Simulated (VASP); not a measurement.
# GaN: X-ray absorption by the Bethe-Salpeter equation

GaN, F-43m (no. 216), 2 atoms in the cell. PBE, X-ray absorption, Bethe-Salpeter equation; PAW potentials N_GW, Ga_d_GW (PBE set).

| ANTIRES | LADDER | LHARTREE | Onset on the program's own scale (eV) | Main peak above the onset (eV) |
|---|---|---|---|---|
| 0 | .FALSE. | .FALSE. | 396.0 | 2.8 |
| 0 | .FALSE. | default | 396.2 | 2.7 |
| 0 | default | default | 393.6 | 1.7 |
| 2 | default | default | 393.6 | 1.7 |

## Input of the first row

INCAR.step1:
```
SYSTEM = GaN
  GGA = PE
  PREC = Normal
  ENCUT = 450
  EDIFF = 1E-8
  ISMEAR = 0
  SIGMA = 0.01
  LASPH = .TRUE.
  LCHARG = .FALSE.
  LWAVE = .TRUE.
  ALGO = Normal
```

INCAR.step2, as INCAR.step1 but for:
```
- ALGO = Normal
+ ALGO = Exact
+ NELM = 1
+ NBANDS = 69
+ LOPTICS = .TRUE.
+ ISTART = 1
```

INCAR.step3:
```
SYSTEM = GaN
  GGA = PE
  PREC = Normal
  ENCUT = 450
  EDIFF = 1E-8
  ISMEAR = 0
  SIGMA = 0.01
  LASPH = .TRUE.
  LCHARG = .FALSE.
  LWAVE = .TRUE.
  ALGO = EVGW0
  NELMGW = 1
  NBANDS = 72
  ENCUTGW = 150
  NOMEGA = 96
  OMEGAMAX = 30
  PRECFOCK = Fast
  ISTART = 1
  NBANDSGW = 29
  KPAR = 4
```

INCAR.step4:
```
SYSTEM = GaN
  GGA = PE
  PREC = Normal
  ENCUT = 450
  EDIFF = 1E-8
  ISMEAR = 0
  SIGMA = 0.01
  LASPH = .TRUE.
  LCHARG = .FALSE.
  LWAVE = .FALSE.
  ALGO = BSE
  NBANDS = 72
  ENCUTGW = 150
  NBANDSO = 0
  NBANDSV = 12
  ICORELEVEL = 2
  CLNT = 1
  CLN = 1
  CLL = 0
  CH_AMPLIFICATION = 1000.0
  PRECFOCK = Fast
  ISTART = 1
  ANTIRES = 0
  CSHIFT = 0.3
  LADDER = .FALSE.
  LHARTREE = .FALSE.
```

KPOINTS:
```
k-points
0
Gamma
  5 5 5
```

POSCAR:
```
GaN
1.0
    0.0000000000      2.2535006075      2.2535006075
    2.2535006075      0.0000000000      2.2535006075
    2.2535006075      2.2535006075      0.0000000000
N Ga
1 1
Direct
    0.2500000000      0.2500000000      0.2500000000
    0.0000000000      0.0000000000      0.0000000000
```

Commands (each step's output is kept before the next begins):
```
cat potpaw_PBE.64/N_GW/POTCAR potpaw_PBE.64/Ga_d_GW/POTCAR > POTCAR
cp INCAR.step1 INCAR
mpirun -np 4 vasp_std > vasp.out
cp INCAR.step2 INCAR
mpirun -np 4 vasp_std > vasp.out
cp INCAR.step3 INCAR
mpirun -np 4 vasp_std > vasp.out
cp INCAR.step4 INCAR
mpirun -np 4 vasp_std > vasp.out
```

Changes of the last row against the first:
```
(step 4)
- ANTIRES = 0
- LADDER = False
- LHARTREE = False
+ ANTIRES = 2
```

VASP 6.6.1 took 47 s on 4 cores (AMD EPYC 9R45 (Zen 5)), a shared host.
